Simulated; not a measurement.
Runs of the program on TiNi. It takes space group Pm-3m (No. 221, cubic). Conventional cell: a = 2.988 Å, b = 2.988 Å, c = 2.988 Å, α = 90.00°, β = 90.00°, γ = 90.00°. Around Ni (site symmetry m-3m) lie 8 Ti at 2.59 Å. Ti (site symmetry m-3m) has 8 Ni at 2.59 Å as nearest neighbours. The cell comes from a database or a generator and needn't be the stable form of this composition.

| task | level | cell | cutoff (eV) | smearing | points for each segment of the path | gap on the mesh (eV) | pressure (GPa) | moment (μB) | relaxed volume (Å³/atom) |
| --- | --- | --- | --- | --- | --- | --- | --- | --- | --- |
| relaxation of cell and atoms | RPBE | relaxed | 420 | fermi-dirac 0.05 eV | - | - | 0.0 | 0.00 | (c) |
| band structure | revPBE | as given | 420 | fermi-dirac 0.05 eV | 14 | none | 6.9 | 0.00 | - |
| single point | PBE | as given | 420 | gaussian 0.02 eV | - | none | 3.9 | 0.35 | - |
| single point | PBE | as given | 420 | gaussian 0.019 eV | - | none | 3.9 | 0.35 | - |
| single point | PBE | as given | 420 | gaussian 0.012 eV | - | none | 3.9 | 0.35 | - |
| single point | PBE | as given | 420 | gaussian 0.014 eV | - | none | 3.9 | 0.35 | - |
| band structure | r2SCAN | as given | 500 | fermi-dirac 0.05 eV | 14 | none | 0.4 | (a) | - |
| relaxation of cell and atoms | revPBE | relaxed | 420 | fermi-dirac 0.05 eV | - | - | 0.0 | 0.00 | 13.91 |
| single point | PBE | as given | 420 | gaussian 0.018 eV | - | none | 3.9 | 0.35 | - |
| band structure | BLYP | as given | 420 | fermi-dirac 0.05 eV | 14 | none | (b) | 0.00 | - |
| relaxation of cell and atoms | BLYP | relaxed | 420 | fermi-dirac 0.05 eV | - | - | 0.0 | 0.00 | 14.12 |
| relaxation of cell and atoms | PBE+D4 | relaxed | 420 | fermi-dirac 0.05 eV | - | - | 0.0 | 0.00 | 13.36 |

Alike in all rows: potentials or basis built-in PAW; spin collinear, ferromagnetic start; k mesh 9 × 9 × 9.

Estimate the missing entries.

(a) 0.56; (b) 9.3; (c) 14.01.

Caveats: the PAW data sets come from PBE, with cores solved anew for the run's functional, which leaves a small shift of forces and pressure (some runs); the starting moments weren't kept (some runs); the plane-wave basis is chosen anew once the cell has moved, so the energies of steps on either side of that aren't comparable (some runs); the magnetic or orbital state may not be the lowest (some runs).

A gap of «none» marks a metal or a gap under the smearing width.

Timing: 12 timed runs behind this (inputs of 2 atoms) took 1.6 to 8.5 s of wall time each (median 3.9 s), on 2 threads of various Intel Xeon processors. Among them: PBE single point (5 runs), 1.6 to 3.7 s each; revPBE band structure, 3.5 s; revPBE cell relaxation, 6.3 s; PBE+D4 cell relaxation, 6.5 s; r2SCAN band structure, 8.4 s; BLYP cell relaxation, 8.5 s. Launch command: `dft run input.yaml --threads 2 --pin off --max-ram 5632MiB --backend cpu --events-out ev --progress --plain --runs-dir out`. Each time covers all that its run computed. The hosts were shared with other jobs. The program was a development build.
